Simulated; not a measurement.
Crystal: SrB6.

```
CELL_PARAMETERS angstrom
4.19000 0.00000 0.00000
0.00000 4.19000 0.00000
0.00000 0.00000 4.19000
ATOMIC_POSITIONS crystal
Sr 0.00000 0.00000 0.00000
B 0.50000 0.79300 0.50000
B 0.50000 0.20700 0.50000
B 0.79300 0.50000 0.50000
B 0.20700 0.50000 0.50000
B 0.50000 0.50000 0.79300
B 0.50000 0.50000 0.20700
```

```yaml
Program: an electronic-structure code
Task: relaxation of cell and atoms
Functional: LDA
Potentials_or_basis: built-in PAW
Cutoff: "420 eV (not typed: the program's choice for these potentials)"
k_mesh: 6 × 6 × 6
Occupations: fermi-dirac, width 0.05 eV
Spin: no spin polarisation
```

At the start: volume 10.51 Å³/atom.

Task: How do energy, volume and symmetry change on relaxing?

Result: It ends after 8 steps and the volume is 10.10 Å³/atom (-3.9 %); space group Pm-3m (No. 221, to 0.05 Å).

Step by step:
| step | energy change (eV) | largest force (eV/Å) | volume (Å³) |
| --- | --- | --- | --- |
| 1 | 0.0000 | 0.7517 | 73.56 |
| 2 | -0.0816 | 0.3288 | 71.26 |
| 3 | -0.0897 | 0.0163 | 70.56 |
| 4 | -0.0897 | 0.0125 | 70.71 |
| 5 | -0.0896 | 0.0001 | 70.74 |
| 6 | -0.0858 | 0.0011 | 70.74 |
| 7 | -0.0859 | 0.0000 | 70.70 |
| 8 | -0.0859 | 0.0001 | 70.70 |

Final structure:
```cif
data_structure
_symmetry_space_group_name_H-M 'P 1'
_symmetry_Int_Tables_number 1
_cell_length_a 4.1351
_cell_length_b 4.1351
_cell_length_c 4.1351
_cell_angle_alpha 90.000
_cell_angle_beta 90.000
_cell_angle_gamma 90.000
_cell_volume 70.70
loop_
_atom_site_label
_atom_site_type_symbol
_atom_site_fract_x
_atom_site_fract_y
_atom_site_fract_z
_atom_site_occupancy
Sr1 Sr 0.00000 0.00000 0.00000 1
B1 B 0.50000 0.79715 0.50000 1
B2 B 0.50000 0.20285 0.50000 1
B3 B 0.79715 0.50000 0.50000 1
B4 B 0.20285 0.50000 0.50000 1
B5 B 0.50000 0.50000 0.79715 1
B6 B 0.50000 0.50000 0.20285 1
```

Caveat: the plane-wave basis is chosen anew once the cell has moved, so the energies of steps on either side of that aren't comparable; the PAW data sets come from PBE, with cores solved anew for the run's functional, which leaves a small shift of forces and pressure.

Timing: the LDA cell relaxation behind this (7 atoms in its input) took 3.9 s on 4 threads of Arm Neoverse V2, with a peak memory of 0.35 GiB. Command: `dft run input.yaml --threads 4 --pin off --max-ram 11264MiB --backend cpu --events-out ev --progress --plain --runs-dir out`. The host was shared, so the time is rough. The program was a development build.
